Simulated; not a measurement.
## How the vibrations of VRu change with volume

The calculation used DFT PBEsol, scalar-relativistic, plane waves, PAW. Plane waves to 420 eV; Γ-centred k mesh 14×14×14; Gaussian smearing of 0.20 eV. No spin polarisation. Phonons by linear response, acoustic sum rule imposed.

Relaxed structure:
```cif
data_structure
_symmetry_space_group_name_H-M 'Pm-3m'
_symmetry_Int_Tables_number 221
_cell_length_a 2.9714
_cell_length_b 2.9714
_cell_length_c 2.9714
_cell_angle_alpha 90.000
_cell_angle_beta 90.000
_cell_angle_gamma 90.000
_cell_volume 26.24
loop_
_atom_site_label
_atom_site_type_symbol
_atom_site_symmetry_multiplicity
_atom_site_Wyckoff_symbol
_atom_site_fract_x
_atom_site_fract_y
_atom_site_fract_z
_atom_site_occupancy
V1 V 1 b 0.50000 0.50000 0.50000 1
Ru1 Ru 1 a 0.00000 0.00000 0.00000 1
```

In a metal, frequencies depend on the k mesh and the smearing, soft modes most.

Cells at 0.98 and 1.02 times the equilibrium volume were relaxed in shape and atoms as far as symmetry leaves them free; γ = −d ln ν / d ln V, modes matched by rank.

(1) Give the optical frequencies at Γ (cm⁻¹) at the three volumes and the mode Grüneisen parameters.

(2) What pressures hold the two strained cells, and what bulk modulus follows?

Answers

(1)
| 0.98 V | V | 1.02 V | γ | degeneracy |
| --- | --- | --- | --- | --- |
| 113 | 96 | 76 | 9.94 | 3 |

(2) 5.78 GPa at 0.98 V and -5.18 GPa at 1.02 V, so B = −dP/d ln V ≈ 274 GPa.

Wall times, where recorded: PBEsol single point (2 runs, 2 atoms), 1.5 to 1.6 s each; PBEsol phonon run (3 runs), 20 to 23 s each; PBEsol cell relaxation (2 atoms), 21 s. They ran on one thread of Intel Xeon 6975P-C (Granite Rapids). Each time covers all that its run computed. The hosts were shared, so the times are rough. The program was a development build.
